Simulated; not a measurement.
Runs of the program on NaNiO2. Symmetry: R-3m, No. 166, trigonal system. The conventional cell has a = 2.945 Å, b = 2.945 Å, c = 15.519 Å, α = 90.00°, β = 90.00°, γ = 120.00°. Ni (site symmetry -3m) is surrounded by 6 O at 1.97 Å. Na (site symmetry -3m) is surrounded by 6 O at 2.33 Å. O (site symmetry 3m) has 3 Ni at 1.97 Å as nearest neighbours. Measurements of this composition are mostly on another form, of space group No. 12.

```tsv
level	U	hubbard projectors	double counting	gap on the mesh (eV)	pressure (GPa)	moment (μB)	largest force (eV/Å)
PBEsol+U	Ni d U = 6 eV	ortho-atomic (the default)	fll (the default)	none	4.6	1.00	0.34
PBEsol	-	-	-	none	-1.2	1.00	0.31
PBEsol+U	Ni d U = 1 eV	ortho-atomic (the default)	fll (the default)	none	(c)	1.00	0.25
PBEsol+U	Ni d U = 8 eV	ortho-atomic (the default)	fll (the default)	none	(b)	1.00	0.67
PBEsol+U	Ni d U = 5 eV	ortho-atomic (the default)	fll (the default)	none	3.0	1.00	0.19
PBEsol+U	Ni d U = 3 eV	ortho-atomic (the default)	fll (the default)	none	0.5	1.00	0.08
PBEsol+U	Ni d U = 2 eV	ortho-atomic (the default)	fll (the default)	none	-0.3	1.00	(a)
```

Alike in all rows: task projected density of states; potentials or basis built-in PAW; spin collinear, ferromagnetic start; cell as given; k mesh 10 × 10 × 10; cutoff (eV) 420; smearing fermi-dirac 0.05 eV.

Fill in the values left out.

(a) 0.17; (b) 8.0; (c) -0.8.

Caveats: a cell with one magnetic atom can't hold antiferromagnetic order, which such compounds often take; the PAW data sets come from PBE, with cores solved anew for the run's functional, which leaves a small shift of forces and pressure; the density of states is complete only up to the lowest level of the last band computed; the magnetic or orbital state may not be the lowest (some runs); semilocal functionals often make such compounds metallic where correlation or magnetic order opens a gap, which also shifts bond lengths (some runs).

A gap of «none» marks a metal or a gap under the smearing width.

Timing: 7 timed runs behind this (inputs of 4 atoms) took 45 s to 8.1 min of wall time each (median 54 s), on 2 threads of Arm Neoverse N1. Launch command: `dft run input.yaml --threads 2 --pin off --max-ram 5632MiB --backend cpu --events-out ev --progress --plain --runs-dir out`. The hosts were shared, so the times are rough. The program was a development build.
